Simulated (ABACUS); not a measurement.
The system is SiO2.

```
Si O
1.0
     3.97557    2.29530    2.61654
    -3.97557    2.29530    2.61654
     0.00000   -4.59060    2.61654
Si O
3 6
Direct
  0.28433 0.50000 0.71567
  0.50000 0.71567 0.28433
  0.71567 0.28433 0.50000
  0.33352 0.66648 0.00000
  0.66648 0.00000 0.33352
  0.00000 0.33352 0.66648
  0.69051 0.50000 0.30949
  0.50000 0.30949 0.69051
  0.30949 0.69051 0.50000
```

The cell comes from a database or a generator and needn't be the stable form of this composition.

* Program: ABACUS 3.10.1
* Task: relaxation of cell and atoms
* Functional: SCAN
* Potentials or basis: SG15 ONCV 1.2 PBE
* Cutoff: 1361 eV
* Density cutoff: 5442 eV
* Basis: DZP LCAO (the cutoffs set its grid)
* k mesh: 4 × 4 × 4
* Occupations: fermi-dirac, width 0.05 eV
* Spin: no spin polarisation

At the start: pressure 6.8 GPa; volume 15.92 Å³/atom.

Problem. How do energy, volume and symmetry change on relaxing?

Solution. Over 12 steps the energy falls by 19.3 meV/atom and the volume is 16.48 Å³/atom (+3.6 %); space group R32 (No. 155, to 0.05 Å).

Step by step:
```tsv
step	energy change (eV)	largest force (eV/Å)	pressure (GPa)	volume (Å³)
1	0.0000	0.9928	6.75	143.26
2	0.2306	1.0012	-9.39	158.16
3	-0.1706	0.0870	-0.24	148.83
4	-0.1706	0.0870	-0.24	148.83
5	-0.1703	0.3330	-0.27	148.62
6	-0.1723	0.1195	-0.26	148.73
7	-0.1735	0.0213	0.14	148.19
8	-0.1735	0.0243	0.09	148.26
9	-0.1736	0.0224	-0.03	148.36
10	-0.1736	0.0226	-0.05	148.38
11	-0.1737	0.0207	0.02	148.35
12	-0.1737	0.0128	0.00	148.36
```

Final structure:
```yaml
crystal:
  lattice:
    - [4.03224, 2.32801, 2.63402]
    - [-4.03224, 2.32801, 2.63402]
    - [0.00000, -4.65603, 2.63402]
  atoms:
    - { symbol: Si, position: [0.28556, 0.50000, 0.71444] }
    - { symbol: Si, position: [0.50000, 0.71444, 0.28556] }
    - { symbol: Si, position: [0.71444, 0.28556, 0.50000] }
    - { symbol: O, position: [0.33083, 0.66917, 0.00000] }
    - { symbol: O, position: [0.66917, 0.00000, 0.33083] }
    - { symbol: O, position: [0.00000, 0.33083, 0.66917] }
    - { symbol: O, position: [0.69320, 0.50000, 0.30680] }
    - { symbol: O, position: [0.50000, 0.30680, 0.69320] }
    - { symbol: O, position: [0.30680, 0.69320, 0.50000] }
```

Caveat: the atomic orbitals were generated for these runs and aren't a published set; the potentials were made for another functional, which shifts forces and pressure; the basis of atomic orbitals isn't converged, which shifts pressures, moduli and gaps.

Timing: the SCAN cell relaxation behind this (9 atoms in its input) took 3.3 min of wall time on 4 MPI ranks of Intel Xeon Platinum 8488C (Sapphire Rapids). The command was `OMP_NUM_THREADS=1 mpirun -np 4 abacus > log`. The host was shared with other jobs, which can slow a run.
